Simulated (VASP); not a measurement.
# SrO: 3 changes to a working input (relaxation of the atoms)

SrO, P1 (no. 1), 8 atoms in the cell. PBE, relaxation of the atoms; PAW potentials Sr_sv, O (PBE set).

This input works:

INCAR:
```
SYSTEM = SrO
  PREC = Normal
  ENCUT = 500
  EDIFF = 1E-6
  ISMEAR = 0
  SIGMA = 0.05
  LREAL = .False.
  LASPH = .True.
  NELM = 100
  ALGO = Normal
  LWAVE = .False.
  LCHARG = .False.
  IBRION = 2
  NSW = 150
  ISIF = 2
  EDIFFG = -0.02
  POTIM = 0.5
  KPAR = 8
```

KPOINTS:
```
k-points
0
Gamma
  3 3 3
```

POSCAR:
```
SrO
1.0
    5.1326000000      0.0000000000      0.0000000000
    0.0000000000      5.1326000000      0.0000000000
    0.0000000000      0.0000000000      5.1326000000
Sr O
4 4
Direct
    0.5087070000      0.5056060000      0.5012070000
   -0.0135490000      0.0067370000      0.5027720000
   -0.0032060000      0.5023600000      0.0016670000
    0.5080120000     -0.0051000000      0.0041260000
   -0.0058990000     -0.0076830000     -0.0097620000
    0.5121250000      0.4950520000     -0.0072010000
    0.4934870000     -0.0089560000      0.4968560000
    0.0003220000      0.5119840000      0.5103350000
```

Commands:
```
cat potpaw_PBE.64/Sr_sv/POTCAR potpaw_PBE.64/O/POTCAR > POTCAR
mpirun -np 8 vasp_std > vasp.out
```

Change A:

```
- NSW = 150
+ NSW = 3
```

Change B:

```
- IBRION = 2
- POTIM = 0.5
+ IBRION = 3
+ POTIM = 5.0
+ SMASS = 0.4
```

Change C:

```
- IBRION = 2
- POTIM = 0.5
```

How does each of the changed runs end?

## Answer

- A: The run stops at its limit of 3 ionic steps (NSW) before it has reached its goal. Too few ionic steps.
- B: VASP stops with «internal error in: us.F at line: 1398 internal ERROR SETYLM_AUG: -35 -33 39 39 -36 1 -34». Ionic step far too long.
- C: VASP stops with «Fatal error! IBRION=0, but no entry for POTIM on file INCAR. MUST be specified!». No relaxation method typed, so the run becomes molecular dynamics without a time step.

NSW ends the run before it has reached its goal, and VASP stops without an error.
With NSW above 0 IBRION defaults to 0, molecular dynamics, which needs POTIM.

Time and hardware: 4 of the runs behind this (VASP; inputs of 8 atoms; 2 unconverged or failed) lasted 13 s to 8.7 min of wall time each, on 8 MPI ranks of Intel Xeon 6975P-C (Granite Rapids). For example: PBE relaxation, 8.7 min. The hosts were shared, so the times are rough.
